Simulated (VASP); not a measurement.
# MgSe (Fm-3m) in VASP: further runs

One crystal, MgSe, is run at these levels: PBEsol+rVV10, LDA, r2SCAN, TB-mBJ, PBE; tasks: density of states, band structure, RPA correlation energy.

Program: VASP 6.6.1. These are calculated values, not measurements. Logs are shortened: lines on timing, memory, paths and dates and some standing lists are left out, and cuts for length are marked.

**1. Starting point**

Symmetry: Fm-3m, No. 225, cubic system. Conventional cell: a = 5.451 Å, b = 5.451 Å, c = 5.451 Å, α = 90.00°, β = 90.00°, γ = 90.00°. Around Se (site symmetry m-3m) lie 6 Mg at 2.73 Å. Mg (site symmetry m-3m) is surrounded by 6 Se at 2.73 Å.

**2. Density of states, PBEsol+rVV10**

File MgSe.cif:

```cif
data_MgSe
_cell_length_a 5.45100000
_cell_length_b 5.45100000
_cell_length_c 5.45100000
_cell_angle_alpha 90.00000000
_cell_angle_beta 90.00000000
_cell_angle_gamma 90.00000000
_space_group_name_H-M_alt 'Fm-3m'
_space_group_name_Hall '-F 4 2 3'
_space_group_IT_number 225
loop_
_space_group_symop_operation_xyz
'x,y,z'
'-x,-y,-z'
'-y,x,z'
'y,-x,-z'
'-x,-y,z'
'x,y,-z'
'y,-x,z'
'-y,x,-z'
'x,-y,-z'
'-x,y,z'
'-y,-x,-z'
'y,x,z'
'-x,y,-z'
'x,-y,z'
'y,x,-z'
'-y,-x,z'
'z,x,y'
'-z,-x,-y'
'z,-y,x'
'-z,y,-x'
'z,-x,-y'
'-z,x,y'
'z,y,-x'
'-z,-y,x'
'-z,x,-y'
'z,-x,y'
'-z,-y,-x'
'z,y,x'
'-z,-x,y'
'z,x,-y'
'-z,y,x'
'z,-y,-x'
'y,z,x'
'-y,-z,-x'
'x,z,-y'
'-x,-z,y'
'-y,z,-x'
'y,-z,x'
'-x,z,y'
'x,-z,-y'
'-y,-z,x'
'y,z,-x'
'-x,-z,-y'
'x,z,y'
'y,-z,-x'
'-y,z,x'
'x,-z,y'
'-x,z,-y'
'x,y+1/2,z+1/2'
'-x,-y+1/2,-z+1/2'
'-y,x+1/2,z+1/2'
[... 62 lines left out ...]
'-z+1/2,-x,-y+1/2'
'z+1/2,-y,x+1/2'
'-z+1/2,y,-x+1/2'
'z+1/2,-x,-y+1/2'
'-z+1/2,x,y+1/2'
'z+1/2,y,-x+1/2'
'-z+1/2,-y,x+1/2'
'-z+1/2,x,-y+1/2'
'z+1/2,-x,y+1/2'
'-z+1/2,-y,-x+1/2'
'z+1/2,y,x+1/2'
'-z+1/2,-x,y+1/2'
'z+1/2,x,-y+1/2'
'-z+1/2,y,x+1/2'
'z+1/2,-y,-x+1/2'
'y+1/2,z,x+1/2'
'-y+1/2,-z,-x+1/2'
'x+1/2,z,-y+1/2'
'-x+1/2,-z,y+1/2'
'-y+1/2,z,-x+1/2'
'y+1/2,-z,x+1/2'
'-x+1/2,z,y+1/2'
'x+1/2,-z,-y+1/2'
'-y+1/2,-z,x+1/2'
'y+1/2,z,-x+1/2'
'-x+1/2,-z,-y+1/2'
'x+1/2,z,y+1/2'
'y+1/2,-z,-x+1/2'
'-y+1/2,z,x+1/2'
'x+1/2,-z,y+1/2'
'-x+1/2,z,-y+1/2'
'x+1/2,y+1/2,z'
'-x+1/2,-y+1/2,-z'
'-y+1/2,x+1/2,z'
'y+1/2,-x+1/2,-z'
'-x+1/2,-y+1/2,z'
'x+1/2,y+1/2,-z'
'y+1/2,-x+1/2,z'
'-y+1/2,x+1/2,-z'
'x+1/2,-y+1/2,-z'
'-x+1/2,y+1/2,z'
'-y+1/2,-x+1/2,-z'
'y+1/2,x+1/2,z'
'-x+1/2,y+1/2,-z'
'x+1/2,-y+1/2,z'
'y+1/2,x+1/2,-z'
'-y+1/2,-x+1/2,z'
'z+1/2,x+1/2,y'
'-z+1/2,-x+1/2,-y'
'z+1/2,-y+1/2,x'
'-z+1/2,y+1/2,-x'
'z+1/2,-x+1/2,-y'
'-z+1/2,x+1/2,y'
'z+1/2,y+1/2,-x'
'-z+1/2,-y+1/2,x'
'-z+1/2,x+1/2,-y'
'z+1/2,-x+1/2,y'
'-z+1/2,-y+1/2,-x'
'z+1/2,y+1/2,x'
'-z+1/2,-x+1/2,y'
'z+1/2,x+1/2,-y'
'-z+1/2,y+1/2,x'
'z+1/2,-y+1/2,-x'
'y+1/2,z+1/2,x'
'-y+1/2,-z+1/2,-x'
'x+1/2,z+1/2,-y'
'-x+1/2,-z+1/2,y'
'-y+1/2,z+1/2,-x'
'y+1/2,-z+1/2,x'
'-x+1/2,z+1/2,y'
'x+1/2,-z+1/2,-y'
'-y+1/2,-z+1/2,x'
'y+1/2,z+1/2,-x'
'-x+1/2,-z+1/2,-y'
'x+1/2,z+1/2,y'
'y+1/2,-z+1/2,-x'
'-y+1/2,z+1/2,x'
'x+1/2,-z+1/2,y'
'-x+1/2,z+1/2,-y'
loop_
_atom_site_label
_atom_site_type_symbol
_atom_site_symmetry_multiplicity
_atom_site_Wyckoff_symbol
_atom_site_fract_x
_atom_site_fract_y
_atom_site_fract_z
_atom_site_occupancy
Se1 Se 4 b 0.5000000000 0.0000000000 0.0000000000 1
Mg1 Mg 4 a 0.0000000000 0.0000000000 0.0000000000 1
```

File POSCAR:

```
Se Mg
 1.0000000000000000
     5.4509999999999996    0.0000000000000000    0.0000000000000000
     0.0000000000000000    5.4509999999999996    0.0000000000000000
     0.0000000000000000    0.0000000000000000    5.4509999999999996
 Se  Mg 
   4   4
Cartesian
  2.7254999999999998  0.0000000000000000  0.0000000000000000
  0.0000000000000000  2.7254999999999998  0.0000000000000000
  0.0000000000000000  0.0000000000000000  2.7254999999999998
  2.7254999999999998  2.7254999999999998  2.7254999999999998
  0.0000000000000000  0.0000000000000000  0.0000000000000000
  0.0000000000000000  2.7254999999999998  2.7254999999999998
  2.7254999999999998  0.0000000000000000  2.7254999999999998
  2.7254999999999998  2.7254999999999998  0.0000000000000000
```

File INCAR.step1:

```
SYSTEM = MgSe
PREC = Accurate
ENCUT = 500
EDIFF = 1E-6
ISMEAR = -1
SIGMA = 0.02
LREAL = .False.
LASPH = .True.
NELM = 60
ALGO = Normal
ISIF = 2
LWAVE = .False.
LCHARG = .True.
GGA = PS
LUSE_VDW = .True.
IVDW_NL = 2
BPARAM = 20.0
CPARAM = 0.0093
NBANDS = 26
```

File KPOINTS.step1:

```
regular mesh
0
Gamma
  5 5 5
  0 0 0
```

File INCAR.step2:

```
SYSTEM = MgSe
PREC = Accurate
ENCUT = 500
EDIFF = 1E-6
ISMEAR = -5
SIGMA = 0.02
LREAL = .False.
LASPH = .True.
NELM = 60
ALGO = Normal
ISIF = 2
LWAVE = .False.
LCHARG = .False.
GGA = PS
LUSE_VDW = .True.
IVDW_NL = 2
BPARAM = 20.0
CPARAM = 0.0093
LORBIT = 11
NBANDS = 26
NEDOS = 1001
ICHARG = 11
```

File KPOINTS.step2:

```
regular mesh
0
Gamma
  8 8 8
  0 0 0
```

Potentials or basis: VASP PAW PBE potentials, release 64 (Se, Mg).

The run is started by

```console
$ ase convert -i cif -o vasp MgSe.cif POSCAR
$ cat potpaw_PBE.64/Se/POTCAR potpaw_PBE.64/Mg/POTCAR > POTCAR
$ cp INCAR.step1 INCAR
$ cp KPOINTS.step1 KPOINTS
$ mpirun -np 1 vasp_std > vasp.out
$ cp INCAR.step2 INCAR
$ cp KPOINTS.step2 KPOINTS
$ mpirun -np 1 vasp_std > vasp.out
```

OUTCAR:

```text
SYSTEM = MgSe
   PREC = Accurate
   ENCUT = 500
   EDIFF = 1E-6
   ISMEAR = -5
   LREAL = .False.
   LASPH = .True.
   NELM = 60
   ISIF = 2
   GGA = PS
   IVDW_NL = 2
   BPARAM = 20.0
   LORBIT = 11
   ICHARG = 11

 ion  position               nearest neighbor table
   1  0.500  0.000  0.000-   5 2.73   7 2.73   8 2.73   7 2.73   8 2.73   5 2.73
   2  0.000  0.500  0.000-   5 2.73   6 2.73   8 2.73   6 2.73   5 2.73   8 2.73
   3  0.000  0.000  0.500-   5 2.73   6 2.73   7 2.73   5 2.73   6 2.73   7 2.73
   4  0.500  0.500  0.500-   6 2.73   7 2.73   8 2.73   8 2.73   7 2.73   6 2.73
   5  0.000  0.000  0.000-   1 2.73   2 2.73   3 2.73   3 2.73   2 2.73   1 2.73
   6  0.000  0.500  0.500-   2 2.73   3 2.73   4 2.73   2 2.73   3 2.73   4 2.73
   7  0.500  0.000  0.500-   1 2.73   3 2.73   4 2.73   1 2.73   4 2.73   3 2.73
   8  0.500  0.500  0.000-   1 2.73   2 2.73   4 2.73   4 2.73   1 2.73   2 2.73

  LATTYP: Found a simple cubic cell.
 ALAT       =     5.4510000000

  Lattice vectors:

 A1 = (   5.4510000000,   0.0000000000,   0.0000000000)
 A2 = (   0.0000000000,   5.4510000000,   0.0000000000)
 A3 = (   0.0000000000,   0.0000000000,   5.4510000000)

Analysis of symmetry for initial positions (statically):
=====================================================================
 Subroutine PRICEL returns following result:

  LATTYP: Found a face centered cubic cell.
 ALAT       =     5.4510000000

  Lattice vectors:

 A1 = (   2.7255000000,  -2.7255000000,   0.0000000000)
 A2 = (   2.7255000000,   0.0000000000,   2.7255000000)
 A3 = (   0.0000000000,  -2.7255000000,   2.7255000000)

   4 primitive cells build up your supercell.

 Routine SETGRP: Setting up the symmetry group for a
 simple cubic supercell.

 Subroutine GETGRP returns: Found 48 space group operations
 (whereof 48 operations were pure point group operations)
 out of a pool of 48 trial point group operations.

The static configuration has the point symmetry O_h .

Analysis of symmetry for dynamics (positions and initial velocities):
=====================================================================
 Subroutine PRICEL returns following result:

  LATTYP: Found a face centered cubic cell.
 ALAT       =     5.4510000000

  Lattice vectors:

 A1 = (   2.7255000000,  -2.7255000000,   0.0000000000)
 A2 = (   2.7255000000,   0.0000000000,   2.7255000000)
 A3 = (   0.0000000000,  -2.7255000000,   2.7255000000)

   4 primitive cells build up your supercell.

 Routine SETGRP: Setting up the symmetry group for a
 simple cubic supercell.

 Subroutine GETGRP returns: Found 48 space group operations
 (whereof 48 operations were pure point group operations)
 out of a pool of 48 trial point group operations.

The dynamic configuration has the point symmetry O_h .

 Subroutine INISYM returns: Found 48 space group operations
 (whereof 48 operations are pure point group operations),
[... 91 lines left out ...]
   ICHARG =     11    charge: 1-file 2-atom 10-const
   ISPIN  =      1    spin polarized calculation?
   LNONCOLLINEAR =      F non collinear calculations
   LSORBIT =      F    spin-orbit coupling
   LASPH  =      T    aspherical Exc in radial PAW
   ENCUT  =  500.0 eV  36.75 Ry    6.06 a.u.   9.94  9.94  9.94*2*pi/ulx,y,z
   NELM   =     60;   NELMIN=  2; NELMDL=  0     # of ELM steps
   EDIFF  = 0.1E-05   stopping-criterion for ELM
   LREAL  =      F    real-space projection
   EDIFFG = 0.1E-04   stopping-criterion for IOM
   NSW    =      0    number of steps for IOM
   IBRION =     -1    ionic relax: 0-MD 1-quasi-New 2-CG
   NFREE  =      0    steps in history (QN), initial steepest desc. (CG)
   ISIF   =      2    stress and relaxation
   ISYM   =      2    0-nonsym 1-usesym 2-fastsym
   POTIM  = 0.5000    time-step for ionic-motion
   TEBEG  =    0.0;   TEEND  =   0.0 temperature during run
   PSTRESS=    0.0 pullay stress
   NELECT =      32.0000    total number of electrons
   NUPDOWN=      -1.0000    fix difference up-down
   EMIN   =  10.00;   EMAX   =-10.00  energy-range for DOS
   EFERMI =   0.00;   METHOD = LEGACY
   ISMEAR =    -5;   SIGMA  =   0.02  broadening in eV -4-tet -1-fermi 0-gaus
   EFERMI_NEDOS =   21; number of points for ismear=-14 and -15
   IALGO  =     38    algorithm
   IMIX   =      4    mixing-type and parameters
     AMIX     =   0.40;   BMIX     =  1.00
     AMIX_MAG =   1.60;   BMIX_MAG =  1.00
  volume/ion in A,a.u.               =      20.25       136.63
  Fermi-wavevector in a.u.,A,eV,Ry     =   0.953488  1.801831 12.369596  0.909140
  Thomas-Fermi vector in A             =   2.082148
   LORBIT       =     11    0 simple, 1 ext, 2 COOP (PROOUT), +10 PAW based schemes
   GGA     = PS    functional components
   LHFCALC =     F    Hartree Fock is set to
   AEXX    =    0.0000 exact exchange contribution
   IVDW_NL    =     2    kernel type
   BPARAM     =20.0000
   IVDW    =     0    specifies the selected vdW correction
   LEPSILON=     F    determine dielectric tensor
   LRPA    =     F    only Hartree local field effects (RPA)
 non-spin polarized calculation
 Fermi weights with tetrahedron method with Bloechl corrections
  energy-cutoff  :      500.00
  volume of cell :      161.97
 maximum number of plane-waves:      4224
 NGX is ok and might be reduce to    40

 number of electron      32.0000007 magnetization

 Free energy of the ion-electron system (eV)
  ---------------------------------------------------
  ext. energy  EPLUGINS =         0.00000000
  ---------------------------------------------------
  free energy    TOTEN  =       -31.97792708 eV

  energy without entropy =      -31.97792708  energy(sigma->0) =      -31.97792708

 E-fermi :   3.1544     XC(G=0):  -9.6333

 val. band max:        3.1415437062   @ k =   0.0000   0.0000   0.0000
 cond. band min:       4.8934630698   @ k =   0.0000   0.0000   0.0000
 fundamental gap:      1.7519193636
 Fermi energy:         3.1543840234

 k-point     1 :       0.0000    0.0000    0.0000
  band No.  band energies     occupation
      1      -9.8326      2.00000
      2      -8.3756      2.00000
      3      -8.3756      2.00000
      4      -8.3756      2.00000
      5      -1.1820      2.00000
      6      -1.1820      2.00000
[... 685 lines left out ...]
     25      10.2128      0.00000
     26      10.2920      0.00000

 [... further k-points ...]

------------------------ aborting loop because EDIFF is reached ----------------------------------------

  FORCE on cell =-STRESS in cart. coord.  units (eV):
  Direction    XX          YY          ZZ          XY          YZ          ZX
  --------------------------------------------------------------------------------------
  -------------------------------------------------------------------------------------
  Total       -0.3624123     -0.3624123     -0.3624123     -0.0000000     -0.0000000     -0.0000000
  in kB       -3.5849654     -3.5849654     -3.5849654     -0.0000000     -0.0000000     -0.0000000
  external PRESSURE =      -3.5849654 kB  Pullay stress =       0.0000000 kB

 VOLUME and BASIS-vectors are now :
 -----------------------------------------------------------------------------
  energy-cutoff  :      500.00
  volume of cell :      161.97
      direct lattice vectors                 reciprocal lattice vectors
     5.451000000  0.000000000  0.000000000     0.183452578  0.000000000  0.000000000
     0.000000000  5.451000000  0.000000000     0.000000000  0.183452578  0.000000000
     0.000000000  0.000000000  5.451000000     0.000000000  0.000000000  0.183452578

 POSITION                                       TOTAL-FORCE (eV/Angst)
 -----------------------------------------------------------------------------------
      2.72550      0.00000      0.00000        -0.000000      0.000000     -0.000000
      0.00000      2.72550      0.00000        -0.000000      0.000000     -0.000000
      0.00000      0.00000      2.72550        -0.000000     -0.000000      0.000000
      2.72550      2.72550      2.72550         0.000000     -0.000000     -0.000000
      0.00000      0.00000      0.00000        -0.000000     -0.000000     -0.000000
      0.00000      2.72550      2.72550        -0.000000     -0.000000      0.000000
      2.72550      0.00000      2.72550         0.000000      0.000000      0.000000
      2.72550      2.72550      0.00000         0.000000     -0.000000      0.000000
 -----------------------------------------------------------------------------------
    total drift:                                0.000000      0.000000      0.000000

  FREE ENERGIE OF THE ION-ELECTRON SYSTEM (eV)
  ---------------------------------------------------
  free  energy   TOTEN  =       -31.9779270831 eV

  energy  without entropy=      -31.9779270831  energy(sigma->0) =      -31.97792708

 total charge

# of ion       s       p       d       tot
------------------------------------------
    1        1.436   2.489   0.012   3.938
    2        1.436   2.489   0.012   3.938
    3        1.436   2.489   0.012   3.938
    4        1.436   2.489   0.012   3.938
    5        0.142   0.122   0.034   0.298
    6        0.142   0.122   0.034   0.298
    7        0.142   0.122   0.034   0.298
    8        0.142   0.122   0.034   0.298
--------------------------------------------------
tot          6.311  10.448   0.185  16.943
```

Run time: 4.9 min. Hardware: 1 thread of AMD EPYC, shared host; peak memory 0.48 GiB.

What came out:

```
Valence electrons inside the program's atomic spheres : Se 3.94; Mg 0.30
```

States per cell in windows of 1 eV (zero at the valence-band top; states under -8 eV left out):
```tsv
from (eV)	total	Se1_p	Se2_p	Se3_p	Se4_p	Mg5_s	Mg6_s
-8.0	0.00	0.00	0.00	0.00	0.00	0.00	0.00
-7.0	0.00	0.00	0.00	0.00	0.00	0.00	0.00
-6.0	0.00	0.00	0.00	0.00	0.00	0.00	0.00
-5.0	4.13	0.32	0.32	0.32	0.32	0.06	0.06
-4.0	3.58	0.29	0.29	0.29	0.29	0.04	0.04
-3.0	4.42	0.43	0.43	0.43	0.43	0.02	0.02
-2.0	6.97	0.80	0.80	0.80	0.80	0.01	0.01
-1.0	4.89	0.65	0.65	0.65	0.65	0.00	0.00
0.0	0.00	0.00	0.00	0.00	0.00	0.00	0.00
1.0	0.02	0.00	0.00	0.00	0.00	0.00	0.00
2.0	0.71	0.01	0.01	0.01	0.01	0.04	0.04
3.0	2.27	0.04	0.04	0.04	0.04	0.09	0.09
4.0	5.53	0.11	0.11	0.11	0.11	0.13	0.13
5.0	4.25	0.09	0.09	0.09	0.09	0.04	0.04
6.0	5.38	0.12	0.12	0.12	0.12	0.03	0.03
7.0	1.83	0.03	0.03	0.03	0.03	0.01	0.01
```

Caveat: the PAW data sets were made with another functional, which shifts forces and pressure a little.

(Continued in part 2 of 3.)
